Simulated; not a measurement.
Crystal: YbS.

```
Yb S
1.0
     0.00000    2.83850    2.83850
     2.83850    0.00000    2.83850
     2.83850    2.83850    0.00000
Yb S
1 1
Direct
  0.50000 0.50000 0.50000
  0.00000 0.00000 0.00000
```

```yaml
Program: an electronic-structure code
Task: relaxation of cell and atoms
Functional: PBE
Dispersion: D3(BJ)
Potentials_or_basis: built-in PAW
Cutoff: "420 eV (not typed: the program's choice for these potentials)"
k_mesh: 8 × 8 × 8
Occupations: fermi-dirac, width 0.05 eV
Spin: collinear spin, ferromagnetic start
Starting_moments: "[1.0, 0.0] μB"
```

At the start: volume 22.87 Å³/atom.

Problem. How do energy, volume and symmetry change on relaxing?

Solution. It ends after 7 steps and the volume is 20.71 Å³/atom (-9.5 %); space group Fm-3m (No. 225, to 0.05 Å); moment 0.00 μB per cell.

The path:
```
step  energy change (eV)  largest force (eV/Å)  volume (Å³)
   1              0.0000                0.0000        45.74
   2             -0.0607                0.0000        39.47
   3             -0.0811                0.0000        41.77
   4             -0.0818                0.0000        41.45
   5             -0.0810                0.0000        41.45
   6             -0.0810                0.0000        41.41
   7             -0.0810                0.0000        41.41
```

Final structure:
```
CELL_PARAMETERS angstrom
0.00000 2.74595 2.74595
2.74595 0.00000 2.74595
2.74595 2.74595 0.00000
ATOMIC_POSITIONS crystal
Yb 0.50000 0.50000 0.50000
S 0.00000 0.00000 0.00000
```

Caveat: the plane-wave basis is chosen anew once the cell has moved, so the energies of steps on either side of that aren't comparable; without U or exact exchange the f levels are misplaced, which can shift volumes; the starting moments weren't kept.

Cost: the PBE+D3(BJ) cell relaxation behind this (2 atoms in its input) took 14 s (wall time) on 2 threads of Arm Neoverse V1, with a peak memory of 0.35 GiB. Launch command: `dft run input.yaml --threads 2 --pin off --max-ram 5632MiB --backend cpu --events-out ev --progress --plain --runs-dir out`. The host was shared, so the time is rough. The program was a development build.
